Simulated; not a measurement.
**Gradients around a point defect in KCl with a K vacancy**

Defect: a K vacancy, cell charge -1, 53 atoms; a supercell of KCl (rock salt type, Fm-3m) built from a structure deposited in the COD, with all atoms left at the host's positions.

```
K Cl
1.0
     0.00000    9.43941    9.43941
     9.43941    0.00000    9.43941
     9.43941    9.43941    0.00000
K Cl
26 27
Direct
  0.00000 0.00000 0.33333
  0.00000 0.00000 0.66667
  0.00000 0.33333 0.00000
  0.00000 0.33333 0.33333
  0.00000 0.33333 0.66667
  0.00000 0.66667 0.00000
  0.00000 0.66667 0.33333
  0.00000 0.66667 0.66667
  0.33333 0.00000 0.00000
  0.33333 0.00000 0.33333
  0.33333 0.00000 0.66667
  0.33333 0.33333 0.00000
  0.33333 0.33333 0.33333
  0.33333 0.33333 0.66667
  0.33333 0.66667 0.00000
  0.33333 0.66667 0.33333
  0.33333 0.66667 0.66667
  0.66667 0.00000 0.00000
  0.66667 0.00000 0.33333
  0.66667 0.00000 0.66667
  0.66667 0.33333 0.00000
  0.66667 0.33333 0.33333
  0.66667 0.33333 0.66667
  0.66667 0.66667 0.00000
  0.66667 0.66667 0.33333
  0.66667 0.66667 0.66667
  0.16667 0.16667 0.16667
  0.16667 0.16667 0.50000
  0.16667 0.16667 0.83333
  0.16667 0.50000 0.16667
  0.16667 0.50000 0.50000
  0.16667 0.50000 0.83333
  0.16667 0.83333 0.16667
  0.16667 0.83333 0.50000
  0.16667 0.83333 0.83333
  0.50000 0.16667 0.16667
  0.50000 0.16667 0.50000
  0.50000 0.16667 0.83333
  0.50000 0.50000 0.16667
  0.50000 0.50000 0.50000
  0.50000 0.50000 0.83333
  0.50000 0.83333 0.16667
  0.50000 0.83333 0.50000
  0.50000 0.83333 0.83333
  0.83333 0.16667 0.16667
  0.83333 0.16667 0.50000
  0.83333 0.16667 0.83333
  0.83333 0.50000 0.16667
  0.83333 0.50000 0.50000
  0.83333 0.50000 0.83333
  0.83333 0.83333 0.16667
  0.83333 0.83333 0.50000
  0.83333 0.83333 0.83333
```

Sites (sets of like atoms) are named by element and the number of their first atom in this list.

The vacancy sits at fractional position (0.0000, 0.0000, 0.0000).

Method: Kohn–Sham DFT, PBE, plane waves and PAW, scalar-relativistic, 420 eV cutoff, Γ-centred 2×2×2 k-points, Fermi–Dirac smearing 0.01 eV, cell charge -1.

V_zz is the principal component of the electric field gradient with the largest magnitude, η = (V_xx − V_yy)/V_zz and C_Q = eQV_zz/h.

Moments used: Q(35Cl) = -81.12 mb; Q(39K) = 60.30 mb.

(1) What gradients do the nuclei at and around the defect feel?

## Answers

(1) The run is not spin-polarised.

```tsv
site	atoms alike	distance (Å)	to the next image (Å)	V_zz (10²¹ V/m²)	η	C_Q (MHz)
Cl29	6	3.15	11.34	-1.63	0.00	3.20
K1	12	4.45	8.90	0.32	0.56	0.469
Cl27	8	5.45	9.44	-0.36	0.00	0.702
K14	6	6.29	9.95	-0.38	0.00	-0.558
Cl31	12	7.04	7.04	-0.41	0.28	0.795
K4	8	7.71	7.71	0.007	0.00	0.011
Cl40	1	9.44	9.44	0.00	–	0
```

In the pure host every site is cubic and has no gradient, so all of these come from the defect and its images; values under about 0.05 can also be numerical noise.

The defect repeats with the cell of 53 atoms, so it feels its images. Cl31, K4 and Cl40 lie about as near to a second image as to the first, so V_zz and η there (zeros too) aren't those beside a lone defect. A uniform background compensates the cell's charge. The neighbours have not yet relaxed around the defect (largest force 0.33 eV/Å), and relaxing can change the values around it severalfold.

Cost: the run behind this (53 atoms in its input) took 40 s of wall time on 4 threads of Arm Neoverse V2, with a peak memory of 5.7 GiB. Launch command: `dft run input.yaml --threads 4 --pin off --max-ram 8192MiB --backend cpu --events-out ev --progress --plain --runs-dir out`. The machine was shared, and the program was a development build.
